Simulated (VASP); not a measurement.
**H4C: relaxation of cell and atoms with PBE**

Crystal: H4C.

```
CELL_PARAMETERS angstrom
-2.47892 2.47892 2.47892
2.47892 -2.47892 2.47892
2.47892 2.47892 -2.47892
ATOMIC_POSITIONS crystal
H 0.00000 0.00000 0.74631
H 0.74631 0.00000 0.00000
H 0.00000 0.74631 0.00000
H 0.25369 0.25369 0.25369
C 0.00000 0.00000 0.00000
```

The cell comes from a database or a generator and needn't be the stable form of this composition.

```
Program                : VASP 6.6.1
Task                   : relaxation of cell and atoms
Functional             : PBE
Potentials or basis    : VASP PAW PBE potentials, release 64 (H, C)
Cutoff                 : 600 eV
k mesh                 : 6 × 6 × 6
Occupations            : gaussian, width 0.02 eV
Spin                   : no spin polarisation
Dipole correction      : no
Further INCAR settings : ALGO = Fast; EDIFF = 1e-07; IBRION = 2; EDIFFG = -0.01; NSW = 100; ISIF = 3
```

The relaxed volume is 12.24 Å³/atom. The relaxed cell is a = 4.300 Å, b = 4.300 Å, c = 4.300 Å, α = 109.47°, β = 109.47°, γ = 109.47°. The space group after relaxing (to 0.05 Å) is I-43m (No. 217). The energy gained by relaxing is 0.6 meV/atom, the ionic steps are 3 and the pressure after relaxing is 0.0 GPa. The band gap on the k mesh is 7.64 eV, direct.

Forces in eV/Å, atoms in the order of the input:
```
H   -0.001 -0.001  0.001
H    0.001 -0.001 -0.001
H   -0.001  0.001 -0.001
H    0.001  0.001  0.001
C    0.000  0.000  0.000
```

The path:
```tsv
step	energy change (eV)	largest force (eV/Å)	pressure (GPa)	volume (Å³)
1	0.0000	0.2297	0.83	60.93
2	0.0006	0.2389	-0.95	61.49
3	-0.0031	0.0026	-0.04	61.20
```

Final structure:
```xyz
5
Lattice="-2.4825 2.4825 2.4825 2.4825 -2.4825 2.4825 2.4825 2.4825 -2.4825" Properties=species:S:1:pos:R:3 pbc="T T T"
H     1.8497    1.8497   -1.8497
H    -1.8497    1.8497    1.8497
H     1.8497   -1.8497    1.8497
H     0.6328    0.6328    0.6328
C     0.0000    0.0000    0.0000
```

Levels at points of the mesh, in eV from the valence-band top:
```csv
k point,band 1,band 2,band 3,band 4,band 5,band 6,band 7,band 8
"(0.00, 0.00, 0.00)",-8.14,0.00,0.00,0.00,7.64,12.44,12.44,12.44
"(0.50, 0.00, 0.00)",-7.93,-0.77,-0.26,-0.01,9.64,11.12,11.24,15.51
"(0.50, 0.50, 0.50)",-7.78,-0.55,-0.55,-0.55,10.85,10.85,13.72,13.72
```

Run time: 27 s on 1 thread of Intel(R) Xeon(R) Platinum 8259CL CPU @ 2.50GHz (Skylake/Cascade Lake) (shared host), peak memory 0.19 GiB.

A k mesh can miss the band edges. A hybrid or GW would open this gap; PBE tends to underestimate it.
